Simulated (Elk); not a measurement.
Run record: ground state of LiAg (Pm-3m)

Level of theory: LDA, all-electron APW+lo in Elk 11.2.3 with local patches, scalar-relativistic.

The species files are Elk's own with the sphere radii set to Li 1.8, Ag 2.6 bohr.

Command line:

```sh
OMP_NUM_THREADS=1 elk
```

Input file:

```
tasks
  0

xctype
  3

rgkmax
  7.5

gmaxvr
  14.0

lmaxapw
  9

lmaxo
  7

lmaxi
  2

nrmtscf
  1.5

lradstp
  4

nempty
  5

epspot
  1e-06

epsengy
  0.0001

maxscl
  150

swidth
  0.001

sppath
  './'

avec
  5.98665236281 0.00000000000 0.00000000000
  0.00000000000 5.98665236281 0.00000000000
  0.00000000000 0.00000000000 5.98665236281

atoms
  2
  'Li.in'
  1
  0.000000000000 0.000000000000 0.000000000000   0.000 0.000 0.000
  'Ag.in'
  1
  0.500000000000 0.500000000000 0.500000000000   0.000 0.000 0.000

ngridk
  8 8 8
```

Output (shortened where marked):

```
| Elk code version 11.2.3 |

All units are atomic (Hartree, Bohr, etc.)

| Ground-state run starting from atomic densities |

Lattice vectors :
   5.986652363       0.000000000       0.000000000
   0.000000000       5.986652363       0.000000000
   0.000000000       0.000000000       5.986652363

Reciprocal lattice vectors :
   1.049532347       0.000000000       0.000000000
   0.000000000       1.049532347       0.000000000
   0.000000000       0.000000000       1.049532347

Unit cell volume      :    214.5616597
Brillouin zone volume :    1.156078928

Muffin-tin inner radius fraction :   0.1000000000E-01

Nuclei treated as point charges

Species : 1 (Li)
 parameters loaded from : Li.in
 name : lithium
 nuclear charge    :   -3.000000000
 electronic charge :    3.000000000
 atomic mass :    12652.66898
 muffin-tin radius :    1.800000000
 number of radial points in muffin-tin :    449
 inner part over the whole radius :   0.8971298512E-02
 number on inner part of muffin-tin    :    305
 approximate nuclear radius :   0.4000070961E-04
 number of mesh points to nuclear radius :    122
 atomic positions (lattice), magnetic fields (Cartesian) :
  1 :   0.00000000  0.00000000  0.00000000    0.00000000  0.00000000  0.00000000

Species : 2 (Ag)
 parameters loaded from : Ag.in
 name : silver
 nuclear charge    :   -47.00000000
 electronic charge :    47.00000000
 atomic mass :    196631.6998
 muffin-tin radius :    2.600000000
 number of radial points in muffin-tin :    897
 inner part over the whole radius :   0.9903506966E-02
 number on inner part of muffin-tin    :    645
 approximate nuclear radius :   0.8648227117E-04
 number of mesh points to nuclear radius :    334
 atomic positions (lattice), magnetic fields (Cartesian) :
  1 :   0.50000000  0.50000000  0.50000000    0.00000000  0.00000000  0.00000000

Total number of atoms per unit cell :    2
Total muffin-tin volume :    98.05120111
 ratio of muffin-tin to unit cell volume :   0.4569837932

Spin treatment :
[... 70 lines left out ...]
 Coulomb potential           :     -8564.5630314966
 nuclear-nuclear             :     -544.48390845030
 electron-nuclear            :     -11820.762746183
 Hartree                     :      1633.9874634049
 Madelung                    :     -6448.9776754801
 xc potential                :     -180.88386594090
 exchange                    :     -141.17893992606
 correlation                 :     -4.6319508821623
 electron entropic           :    -0.97668504408807E-04
 total energy                :     -5319.9091200017

Density of states at Fermi energy :    31.72630348
 (states/Hartree/unit cell)

Estimated indirect band gap :   0.1811648894E-02
 from k-point 24 to k-point 15
Estimated direct band gap   :   0.1411678539E-01
 at k-point 24

Charges :
 core                        :    28.00000000
 valence                     :    22.00000000
 interstitial                :    2.154081600
 muffin-tins (core leakage)
  species : 1 (Li)
   atom 1                    :    2.206109263     (   0.000000000    )
  species : 2 (Ag)
   atom 1                    :    45.63980914     ( -0.1153470944E-05)
 total in muffin-tins        :    47.84591840
 total calculated charge     :    49.99954700
 total charge                :    50.00000000
 error                       :   0.4529978882E-03

[... loops left out ...]

| Loop number : 15 |

Energies :
 Fermi                       :     0.14726794519855
 sum of occupied eigenvalues :     -3187.9941833633
 electron kinetic            :      5563.8500521011
 core electron kinetic       :      5358.6629926452
 Coulomb                     :     -10737.429026463
 Coulomb potential           :     -8557.9002440912
 nuclear-nuclear             :     -544.48390845030
 electron-nuclear            :     -11839.897646193
 Hartree                     :      1646.9525281800
 Madelung                    :     -6458.4789044178
 xc potential                :     -193.94399137325
 exchange                    :     -141.64261443260
 correlation                 :     -4.6466108548174
 electron entropic           :    -0.34394254132531E-04
 total energy                :     -5319.8682340440

Density of states at Fermi energy :    10.62005146
 (states/Hartree/unit cell)

Estimated indirect band gap :   0.5269745672E-02
 from k-point 22 to k-point 14
Estimated direct band gap   :   0.2155007309E-01
 at k-point 14

Charges :
 core                        :    28.00000000
 valence                     :    22.00000000
 interstitial                :    1.889713500
 muffin-tins (core leakage)
  species : 1 (Li)
   atom 1                    :    2.165787181     (   0.000000000    )
  species : 2 (Ag)
   atom 1                    :    45.94449932     ( -0.1153543181E-05)
 total in muffin-tins        :    48.11028650
 total calculated charge     :    49.99958565
 total charge                :    50.00000000
 error                       :   0.4143455526E-03

| Self-consistent loop stopped |

Wrote STATE.OUT
```

The calculation finished and met its thresholds.

Time and hardware: 5.7 s on 1 thread of Intel(R) Xeon(R) 6975P-C (Granite Rapids) (shared host), peak memory 0.06 GiB.
